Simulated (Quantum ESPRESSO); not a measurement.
**MnNi3 under changes of volume**

One of the cells (11.596 Å³/atom); the others are scaled copies at fixed shape and fractional positions:

```
Ni Mn
1.0
     3.59300    0.00000    0.00000
     0.00000    3.59300    0.00000
     0.00000    0.00000    3.59300
Ni Mn
3 1
Direct
  0.50000 0.50000 0.00000
  0.50000 0.00000 0.50000
  0.00000 0.50000 0.50000
  0.00000 0.00000 0.00000
```

| Item | Value |
| --- | --- |
| Program | Quantum ESPRESSO 7.5 |
| Functional | LDA |
| Potentials or basis | GBRV 1.5 LDA |
| Cutoff | 612 eV |
| Density cutoff | 4898 eV |
| k mesh | 7 × 7 × 7 |
| Occupations | fermi-dirac, width 0.05 eV |
| Spin | collinear spin, ferromagnetic start |
| Starting moments | [1.0, 1.0, 1.0, 4.0] μB |

```tsv
volume (Å³/atom)	energy over the lowest point (meV/atom)	pressure (GPa)	moment (μB per cell)
10.900	0.00	-11.3	4.41
11.132	18.40	-14.9	4.50
11.364	41.62	-17.9	4.59
11.596	69.00	-20.7	4.68
11.828	100.04	-23.0	4.77
12.060	?	?	?
12.292	171.15	-26.7	4.92
```

Task: What does the run at 12.060 Å³/atom give?

Result: Energy over the lowest point 134.25 meV/atom; pressure -25.0 GPa; moment 4.85 μB per cell.

Worked out: A Birch-Murnaghan fit of order 3 (a polynomial in V^(-2/3)) to the other rows has no minimum within the range. It gives 134.23 meV/atom at 12.060 Å³/atom, against the run's 134.25, and -dE/dV = -24.6 GPa, against -25.0. A straight line through the other rows of the moment, of slope 0.369 μB per Å³/atom, gives 4.84 μB, against the run's 4.85.

Energies are extrapolated to zero smearing.

Time and hardware: 7 timed runs behind this (LDA single point; inputs of 4 atoms) needed 48 to 65 s of wall time each (median 57 s), on 2 MPI ranks of Intel Xeon Platinum 8259CL (Skylake/Cascade Lake). Launch command: `OMP_NUM_THREADS=1 mpirun -n 2 pw.x -nk 2 -in pw.in > pw.out`. The hosts were shared with other jobs, which can slow a run.
